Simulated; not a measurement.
Zr2Ga: pressure against volume

Zr2Ga, I4/mcm, a = 6.625 Å, c = 5.388 Å. The structure is a COD entry; whether it is the stable form wasn't checked. The program: PBEsol, PAW, 420 eV, Γ-centred 8×8×8 mesh on 6 atoms, Gaussian smearing 0.10 eV; no spin polarisation. Shape and atoms are relaxed at each volume; pressure is positive in compression.

| V (Å³/atom) | P (GPa) |
| --- | --- |
| 18.525 | 8.00 |
| 19.116 | ? |
| 19.708 | -0.01 |
| 20.299 | -3.23 |
| 20.890 | -6.02 |

**Question.** Take V0 = 19.708 Å³/atom, count pressures from its P0 = -0.01 GPa, fit the third-order Birch–Murnaghan form to the other rows, and predict the missing pressure.

**Answer.** With the Eulerian strain f = ½[(V0/V)^(2/3) − 1] and y = (P − P0)/[3f(1 + 2f)^(5/2)], the form is the line y = B0 + 1.5 B0 (B0′ − 4) f. Rows (f, y): 0.02107, 114.3; -0.00975, 115.6; -0.01904, 115.9. Means f = -0.002573, y = 115.27; Σ(Δf)² = 0.0008817, ΣΔfΔy = -0.03568; the slope is their ratio. y = 115.2 − 40.46 f GPa, so B0 = 115.2 GPa and B0′ = 4 + 2 × (-40.46)/(3 × 115.2) = 3.77. At V = 19.116, f = 0.01027, y = 114.78 and P = 3.71 GPa. The run gave 3.71 GPa, the same to the digits shown.

Cost: 5 runs of about 6.9 core-minutes in all, on Arm Neoverse V1 (shared hosts).